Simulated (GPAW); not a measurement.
# SnIr (P6_3/mmc) in GPAW: reference runs

How does SnIr come out in PBE? The cell is run as given.

All numbers are computed with GPAW 26.7.0; they aren't measurements. Logs are shortened: lines on timing, memory, paths and dates and some standing lists are left out, and cuts for length are marked. The log counts tension as positive stress, the text compression.

## 1. The crystal as given

Symmetry: P6_3/mmc, No. 194, hexagonal system. Conventional cell: a = 3.980 Å, b = 3.980 Å, c = 5.556 Å, α = 90.00°, β = 90.00°, γ = 120.00°. Ir (site symmetry -3m) is surrounded by 6 Sn at 2.69 Å and 2 Ir at 2.78 Å. Sn (site symmetry -6m2) has 6 Ir at 2.69 Å as nearest neighbours.

## 2. Single point, PBE

Input file run.py:

```python
from ase import Atoms
from ase.dft.bandgap import bandgap
from ase.io import write
from ase.units import Bohr, GPa
from gpaw import GPAW, PW
from gpaw.elf import elf_from_dft_calculation

atoms = Atoms(['Ir', 'Ir', 'Sn', 'Sn'],
              cell=[[3.98, 0.0, 0.0],
                    [-1.99, 3.4467811071, 0.0],
                    [0.0, 0.0, 5.556]],
              scaled_positions=[[0.0, 0.0, 0.5],
                                [0.0, 0.0, 0.0],
                                [0.6666666667, 0.3333333333, 0.75],
                                [0.3333333333, 0.6666666667, 0.25]],
              pbc=True)

calc = GPAW(mode=PW(600),
            xc='PBE',
            kpts={'size': (8, 8, 5), 'gamma': True},
            occupations={'name': 'fermi-dirac', 'width': 0.05},
            nbands=48,
            convergence={'density': 1e-05, 'energy': 1e-05},
            maxiter=150,
            txt='gpaw.txt')
atoms.calc = calc
energy = atoms.get_potential_energy()
forces = atoms.get_forces()
stress = atoms.get_stress()
calc.write('gs.gpw')
write('result.traj', atoms)
print(f'Energy: {energy:.6f} eV')
print('Forces (eV/A):')
print(forces.round(4))
print('Stress (GPa):', (stress / GPa).round(3))
print('Fermi level:', round(calc.get_fermi_level(), 4), 'eV')
print(f'Gap: {bandgap(calc)[0]:.4f} eV, direct: {bandgap(calc, direct=True)[0]:.4f} eV')

# fields on the real-space grid
write('density.cube', atoms, data=calc.get_pseudo_density() * Bohr**3)
write('potential.cube', atoms, data=calc.get_electrostatic_potential())
write('elf.cube', atoms, data=elf_from_dft_calculation(calc).data)
```

Potentials or basis: GPAW PAW data sets (gpaw-data 1.2.1), pw.

On the command line:

```
> OMP_NUM_THREADS=1 python run.py
```

gpaw.txt:

```text
__  _  _
 | _ |_)|_||  |
 |__||  | ||/\| - 26.7.0

Input parameters:
  mode=PW(ecut=600.0),
  convergence={'density': 1e-05, 'energy': 1e-05},
  kpts=MonkhorstPack(size=(8, 8, 5), gamma=True),
  maxiter=150,
  nbands=48,
  occupations=Occupations(name='fermi-dirac', width=0.05),
  xc=XC(name='PBE')

Diagonalizing LCAO Hamiltonian
Converting LCAO to pw mode

             Sn

       IrSn

       Ir

Atoms  # Å, Bohr magnetons
|   | symbol |         x |        y |        z |    initial magnetic moments |
|---|--------|-----------|----------|----------|-----------------------------|
| 0 |     Ir |  0.000000 | 0.000000 | 2.778000 | ( 0.0000,  0.0000,  0.0000) |
| 1 |     Ir |  0.000000 | 0.000000 | 0.000000 | ( 0.0000,  0.0000,  0.0000) |
| 2 |     Sn |  1.990000 | 1.148927 | 4.167000 | ( 0.0000,  0.0000,  0.0000) |
| 3 |     Sn | -0.000000 | 2.297854 | 1.389000 | ( 0.0000,  0.0000,  0.0000) |

Unit cell  # Å
| periodic |         x |        y |        z |  lengths |     angles |
|----------|-----------|----------|----------|----------|------------|
|      yes |  3.980000 | 0.000000 | 0.000000 | 3.980000 |  90.000000 |
|      yes | -1.990000 | 3.446781 | 0.000000 | 3.980000 |  90.000000 |
|      yes |  0.000000 | 0.000000 | 5.556000 | 5.556000 | 120.000000 |

Number of symmetries: 12
Symmetry operations  # r_c * U_cc + t_c -> r_c
|    | kind |            matrix            |
|----|------|------------------------------|
|  0 |  σ   |  1, 1, 0,  0,-1, 0,  0, 0, 1 |
|  1 |  S6  |  1, 1, 0, -1, 0, 0,  0, 0,-1 |
|  2 |  E   |  1, 0, 0,  0, 1, 0,  0, 0, 1 |
|  3 |  C2  |  1, 0, 0, -1,-1, 0,  0, 0,-1 |
|  4 |  C2  |  0, 1, 0,  1, 0, 0,  0, 0,-1 |
|  5 |  C3  |  0, 1, 0, -1,-1, 0,  0, 0, 1 |
|  6 |  S6  |  0,-1, 0,  1, 1, 0,  0, 0,-1 |
|  7 |  σ   |  0,-1, 0, -1, 0, 0,  0, 0, 1 |
|  8 |  σ   | -1, 0, 0,  1, 1, 0,  0, 0, 1 |
|  9 |  i   | -1, 0, 0,  0,-1, 0,  0, 0,-1 |
| 10 |  C3  | -1,-1, 0,  1, 0, 0,  0, 0, 1 |
| 11 |  C2  | -1,-1, 0,  0, 1, 0,  0, 0,-1 |

BZ-sampling:
  Number of BZ points: 320
  Number of IBZ points: 40

  Monkhorst-Pack size: [8, 8, 5]
  Monkhorst-Pack shift: [0.0625, 0.0625, 0.0]

K-points  # in reciprocal-cell coordinates
|     |                                coordinates |     weight |
|-----|--------------------------------------------|------------|
|   0 | (  0.00000000,   0.00000000,   0.00000000) | 0.00312500 |
|   1 | (  0.00000000,   0.00000000,   0.20000000) | 0.00625000 |
|   2 | (  0.00000000,   0.00000000,   0.40000000) | 0.00625000 |
|   3 | (  0.12500000,   0.00000000,  -0.40000000) | 0.01875000 |
|   4 | (  0.12500000,   0.00000000,  -0.20000000) | 0.01875000 |
|   5 | (  0.12500000,   0.00000000,   0.00000000) | 0.01875000 |
|   6 | (  0.12500000,   0.00000000,   0.20000000) | 0.01875000 |
|   7 | (  0.12500000,   0.00000000,   0.40000000) | 0.01875000 |
|   8 | (  0.25000000,  -0.12500000,   0.00000000) | 0.01875000 |
|   9 | (  0.25000000,  -0.12500000,   0.20000000) | 0.03750000 |
| ... |                                            |            |
|  39 | (  0.50000000,   0.50000000,   0.40000000) | 0.01875000 |

Plane wave coefficients: 2570
Cutoff: 600.0 eV

Spin-components: 1 (collinear spins)
Bands:           48
Projectors:      24
Spin-degeneracy: 2
Datatype:        complex128

Parallelization:
  kpt:    1
  domain: 1
  band:   1

Density:
  Valence electrons: 58.0
  Components: 1
  Grid points: [24 24 32]
  Charge: 0.0  # |e|

Potential:
  Grid points: [24 24 32]

species:
  Ir:
    name:    Iridium
    Z:       77.0
    valence: 15
    core:    62
    charge:  0.0  # [|e|]
    compensation charges:
      type: gauss
      rc: 0.40  # [Å]
      lmax: 2
    cutoffs:
      filter: 2.40  # [Å]
      core: 2.36  # [Å]
    projectors
    | kind |    occ | energy [eV] | rcut [Å] |
    |------|--------|-------------|----------|
    |   6s |  2.000 |      -6.307 |    1.296 |
    |   5p |  6.000 |     -54.741 |    1.328 |
    |   6p |  0.000 |      -1.224 |    1.328 |
    |   5d |  7.000 |      -7.169 |    1.286 |
    |    s |        |      20.905 |    1.296 |
    |    d |        |      20.043 |    1.286 |

    Using partial waves for Ir as LCAO basis

  Sn:
    name:    Tin
    Z:       50.0
    valence: 14
    core:    36
    charge:  0.0  # [|e|]
    compensation charges:
      type: gauss
      rc: 0.38  # [Å]
      lmax: 2
    cutoffs:
      filter: 2.23  # [Å]
      core: 2.35  # [Å]
    projectors
    | kind |    occ | energy [eV] | rcut [Å] |
    |------|--------|-------------|----------|
    |   5s |  2.000 |     -10.538 |    1.201 |
    |   5p |  2.000 |      -3.696 |    1.270 |
    |   4d | 10.000 |     -25.845 |    1.185 |
    |    s |        |      16.674 |    1.201 |
    |    p |        |      23.515 |    1.270 |
    |    d |        |       1.367 |    1.185 |

    Using partial waves for Sn as LCAO basis

Reference energy: -1304991.085285  # eV

eigensolver:
  PPCG
  Converge bands: occupied
  niter=2

density mixing:
  MSR1-Mixer
  Pratt-step length: 0.05
  Maximum mixing coefficient: 0.75
  Old densities: 10
  SVD Regularization: 0.005
  Good broyden scale: 1.0
  Trust region scale: 1.0
  Backstep threshold: 4.0
  History deletion threshold: 6.0
  Fourier metric: weight=20.0, sigma=0.015

occupation numbers:
  Fermi-Dirac:
    width: 0.0500  # eV

poisson solver:
  ecut: 4800.0  # eV

xc functional:
  name: PBE with 2 nearest neighbor stencil

convergence criteria:
- Maximum integral of absolute [dens]ity change: 1e-05 electrons / valence electron
- Maximum [total energy] change in last 3 cyles: 1e-05 eV / valence electron
- Maximum integral of absolute [eigenst]ate change: 4e-08 eV^2 / valence electron
maximum number of iterations: 150

SCF iterations
|iter     | |      energy | eigst |  dens |
|---------|-|-------------|-------|-------|
|iter:   1| |  -28.190817 | +0.42 |       |
|iter:   2| |  -28.112061 | -1.62 | -1.34 |
|iter:   3| |  -27.704070 | -2.12 | -1.40 |
|iter:   4| |  -27.672327 | -2.49 | -1.69 |
|iter:   5| |  -27.684004 | -3.18 | -2.10 |
|iter:   6| |  -27.687454 | -3.88 | -2.53 |
|iter:   7| |  -27.687098 | -4.06 | -2.64 |
|iter:   8| |  -27.687084c| -4.68 | -3.15 |
|iter:   9| |  -27.687085c| -6.17 | -3.91 |
|iter:  10| |  -27.687084c| -7.24 | -4.43 |
|iter:  11| |  -27.687083c| -7.65c| -4.99 |
|iter:  12| |  -27.687083c| -8.09c| -5.81c|

Converged in 12 steps
Energy contributions relative to reference atoms: (reference = -1304991.085285)

Energy contributions:
  Kinetic:          38.666032
  Coulomb:         -32.031602
  Zero:             -0.622216
  External:          0.000000
  Xc:              -33.693163
  Entropy:          -0.012269
  Spinorbit:         0.000000
  ----------------------------
  Free energy:     -27.693217
  Extrapolated:    -27.687083

dipole moment: (-14.299286, -24.767090, -19.961511)  # |e|*Ang

Fermi level: 10.125
Eigenvalues  # (at kpt = [0.000, 0.000, 0.000])
| band index |      eig [eV] | occ [0-2] |
|------------|---------------|-----------|
|          0 |       -38.520 |     2.000 |
|        ... |               |           |
|         20 |         5.824 |     2.000 |
|         21 |         5.824 |     2.000 |
|         22 |         7.280 |     2.000 |
|         23 |         7.280 |     2.000 |
|         24 |         8.203 |     2.000 |
|         25 |         8.203 |     2.000 |
[... 8 lines left out ...]
|         34 |        17.320 |     0.000 |
|         35 |        17.641 |     0.000 |
|        ... |               |           |
|         47 |        25.759 |     0.000 |

No gap
No difference between direct/indirect transitions

Forces  # eV/Ang
|       x |        y |        z |
|---------|----------|----------|
| 0.00000 |  0.00000 |  0.00000 |  # Ir   0
| 0.00000 |  0.00000 |  0.00000 |  # Ir   1
| 0.00000 | -0.00000 | -0.00002 |  # Sn   2
| 0.00000 | -0.00000 |  0.00002 |  # Sn   3

Stress tensor  # eV/Ang^3
|         x |         y |         z |
|-----------|-----------|-----------|
| -0.038195 | -0.000000 |  0.000000 |
| -0.000000 | -0.038195 |  0.000000 |
|  0.000000 |  0.000000 | -0.055038 |

# Writing to gs.gpw (mode='')
```

Wall time 3.6 min (1 thread of Intel Xeon at 2.50GHz (Skylake/Cascade Lake), shared host); peak memory 0.26 GiB.

What came out:

| Quantity | Value |
| --- | --- |
| Free energy | -27.6932 eV |
| Pressure | 7.0 GPa |
| Band gap on the k mesh | none (metal or under the smearing width) |

Stress tensor (GPa, compression positive):
```
6.12 0.00 0.00
0.00 6.12 0.00
0.00 0.00 8.82
```

Spin-orbit coupling is left out, which matters for the levels of Ir.
